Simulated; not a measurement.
PdPt:

```
Pt Pd
1.0
     1.38340    0.79871    4.56037
    -1.38340    0.79871    4.56037
     0.00000   -1.59741    4.56037
Pt Pd
1 1
Direct
  0.50000 0.50000 0.50000
  0.00000 0.00000 0.00000
```

The cell comes from a database or a generator and needn't be the stable form of this composition.

```yaml
Program: an electronic-structure code
Task: relaxation of cell and atoms
Functional: PBEsol
Potentials_or_basis: built-in PAW
Cutoff: "420 eV (not typed: the program's choice for these potentials)"
k_mesh: 11 × 11 × 11
Occupations: fermi-dirac, width 0.05 eV
Spin: no spin polarisation
```

At the start: volume 15.12 Å³/atom.

How do energy, volume and symmetry change on relaxing?

It ends after 5 steps and the volume is 14.74 Å³/atom (-2.5 %); space group R-3m (No. 166, to 0.05 Å).

The path:
| step | energy change (eV) | largest force (eV/Å) | volume (Å³) |
| --- | --- | --- | --- |
| 1 | 0.0000 | 0.0000 | 30.23 |
| 2 | -0.0151 | 0.0000 | 29.53 |
| 3 | -0.0153 | 0.0000 | 29.47 |
| 4 | -0.0153 | 0.0000 | 29.48 |
| 5 | -0.0150 | 0.0000 | 29.48 |

Final structure:
```yaml
crystal:
  lattice:
    - [1.37638, 0.79465, 4.49185]
    - [-1.37638, 0.79465, 4.49185]
    - [0.00000, -1.58930, 4.49185]
  atoms:
    - { symbol: Pt, position: [0.50000, 0.50000, 0.50000] }
    - { symbol: Pd, position: [0.00000, 0.00000, 0.00000] }
```

Caveat: the plane-wave basis is chosen anew once the cell has moved, so the energies of steps on either side of that aren't comparable; the PAW data sets come from PBE, with cores solved anew for the run's functional, which leaves a small shift of forces and pressure.

Timing: the PBEsol cell relaxation behind this (2 atoms in its input) took 5.7 s of wall time on 2 threads of AMD EPYC 9R45 (Zen 5), with a peak memory of 0.46 GiB. Launch command: `dft run input.yaml --threads 2 --pin off --max-ram 5632MiB --backend cpu --events-out ev --progress --plain --runs-dir out`. The host was shared, so the time is rough. The program was a development build.
